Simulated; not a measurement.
Runs of the program on TaSe2. All rows change the cell; the cell of one of them follows. Symmetry: P-3m1, No. 164, trigonal system. Conventional cell: a = 3.414 Å, b = 3.414 Å, c = 6.419 Å, α = 90.00°, β = 90.00°, γ = 120.00°. Ta (site symmetry -3m) is surrounded by 6 Se at 2.53 Å. Se (site symmetry 3m) has 3 Ta at 2.53 Å as nearest neighbours. The cell is a database's computed one.

| task | level | potentials or basis | spin | U | fixed moment (μB) | cell | k mesh | cutoff (eV) | smearing | start of the occupations | double counting | hubbard projectors | search for lower states | scf algorithm | basis error allowed | other keys | gap on the mesh (eV) | pressure (GPa) | largest force (eV/Å) |
| --- | --- | --- | --- | --- | --- | --- | --- | --- | --- | --- | --- | --- | --- | --- | --- | --- | --- | --- | --- |
| atomic charges | SVWN5 | all-electron LAPW, relativistic spinors | SOC, no magnetisation | - | - | volume scaled by 0.92 | - | 318 | fermi-dirac 0.05 eV | - | - | - | - | - | 0.001 eV/atom | - | none | (a) | (b) |
| projected density of states | r2SCAN+U | all-electron LAPW, inner shells corrected to Dirac's equation | collinear, random start | Ta d U = 3 eV | 1.0 | cell stretched | 9 × 9 × 4 | 220 | fermi-dirac 0.15 eV | random | amf | atomic | off | density_mixing | 0.002 eV/atom | scf.algorithm = density_mixing; scf.convergence.dr2_threshold = 1e-08; | - | -11.0 | 2.24 |
| atomic charges | revPBE+D4 | all-electron LAPW, scalar-relativistic | collinear, ferromagnetic start | - | - | atoms moved at random | 9 × 9 × 4 | 456 | gaussian 0.01 eV | - | - | - | - | - | 0.001 eV/atom | hamiltonian.pseudopotentials.lapw.muffin_tin_radii = 1.157 | none | -0.8 | 0.77 |
| density of states | LDA | all-electron LAPW, scalar-relativistic | collinear, random start | - | 1.0 | volume scaled by 1.04 | 9 × 9 × 4 | 308 | tetrahedron | - | - | - | - | - | 0.0005 eV/atom | - | - | -7.3 | 0.76 |

Task: Fill in the values left out.

Result: (a) 4.1; (b) 1.09.

Caveats: the total moment is fixed, so each spin has its own Fermi level (some runs); U is the effective U less J, on atomic orbitals that reach past the spheres (some runs); pairwise dispersion overbinds metals, which lowers pressure and volume (some runs); the program warned that the printed levels may be off, so bands, gaps and densities of states are rough (some runs); with tetrahedron occupations forces and stress needn't match the slope of the energy (some runs).

A k mesh can miss the band edges, and rows without SOC leave out spin-orbit coupling on Se, Ta.

A gap of «none» marks a metal or a gap under the smearing width.

The runs don't all hold the same shells in valence.

Runs at the PBE level aren't shown here.

Time and hardware: 4 timed runs behind this (inputs of 3 atoms) took 55 s to 20 min of wall time each, on 2 threads of Arm Neoverse V1 or Intel Xeon Platinum 8259CL (Skylake/Cascade Lake). Launch command: `dft run input.yaml --threads 2 --pin off --max-ram 6144MiB --backend cpu --events-out ev --progress --plain --runs-dir out`. The hosts were shared, so the times are rough. The program was a development build.
